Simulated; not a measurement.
## ZrS: frozen-core PAW against all-electron methods

```
CELL_PARAMETERS angstrom
0.00000 2.62351 2.62351
2.62351 0.00000 2.62351
2.62351 2.62351 0.00000
ATOMIC_POSITIONS crystal
Zr 0.00000 0.00000 0.00000
S 0.50000 0.50000 0.50000
```

Atoms are numbered in the order listed.

The cell is the one relaxed in the Materials Project (mp-1925), not relaxed further here; entries there can be hypothetical.

All numbers are computed: DFT, PBE, PAW with the program's default frozen-core files, scalar-relativistic; DFT, PBE, all-electron PAW with datasets made for the crystal, scalar-relativistic; DFT, PBE, all-electron LAPW, scalar-relativistic.

For PAW: a Γ-centred 11×11×11 k mesh, Fermi–Dirac smearing of 0.05 eV, cutoff 420 eV, no spin polarisation. The crystal-made all-electron datasets (AE datasets) take a cutoff of 240 eV at this cell. LAPW targets a basis error of 0.5 meV/atom. The runs share mesh, smearing and spin set-up. Plane-wave (PAW) pressures include the program's estimate of the Pulay term.

Stress and pressure are positive in compression.

Levels count from the Fermi level.

```csv
quantity,PAW,AE datasets,LAPW
pressure (GPa),-1.33,-1.29,-1.29
highest filled level at U (eV),-1.483,-1.484,-1.484
lowest empty level at U (eV),1.745,1.745,1.745
highest filled level at X (eV),-3.448,-3.448,-3.448
lowest empty level at X (eV),0.484,0.484,0.484
```

PAW's pressure differs from the LAPW value by -0.04 GPa.

Run times: 3 timed runs behind this (inputs of 2 atoms) took 10 to 19 s of wall time each, on one thread (processor not recorded). The program was a development build.
